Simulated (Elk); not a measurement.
**In: changing the strain (εzz = s)**

```xyz
1
Lattice="-1.6255 1.6255 2.4737 1.6255 -1.6255 2.4737 1.6255 1.6255 -2.4737" Properties=species:S:1:pos:R:3 pbc="T T T"
In    0.0000    0.0000    0.0000
```

Kept alike: task band structure; functional PBE; k mesh 9 × 9 × 9; occupations fermi-dirac, width 0.05 eV; no spin polarisation. Program: Elk, all-electron APW+lo, large basis. The mesh is that of the run's cell of 1 atom. No spin-orbit coupling.

```csv
s,free energy over the lowest row (meV/atom)
-0.04,33.04
-0.02,17.53
0,7.64
0.02,2.71
0.04,0.00
```

The cell shown is the unstrained one; x, y and z are its Cartesian axes; atoms keep their fractions. For a metal such a mesh leaves the last digits unconverged.

Task: What does the strain (εzz = s) change here?

Result: The free energy falls from 33.04 to 0.00 meV/atom between -0.04 and 0.04.

Stretching indium along z lowers the free energy at every step, but by progressively less, so the curve is flattening towards a minimum that the scan doesn't bracket. The unstrained cell lies 7.64 meV/atom above the longest one and is therefore under compressive stress along z in this calculation. Its dimensions are close to those of real indium, which is stress-free at ambient pressure. The likely cause of the disagreement is PBE's tendency to underbind such metals and favour too large a volume: with the lateral axes fixed, elongation along z is the only way to expand.

Shape may contribute as well. Compression along z takes the body-centred tetragonal lattice towards face-centred cubic, while stretching takes it further away, and indium's tetragonal distortion is usually attributed to band-structure energy gained by its s and p electrons. Because this strain changes volume and axial ratio together, the energies cannot separate the two effects, nor do they establish that PBE prefers a larger axial ratio at fixed volume.

Run times: 5 timed runs behind this (PBE band structure) needed 27 to 36 s of wall time each (median 28 s), on 2 threads of Arm Neoverse V2. Launch command: `OMP_NUM_THREADS=2 elk`. The hosts were shared with other jobs, which can slow a run.
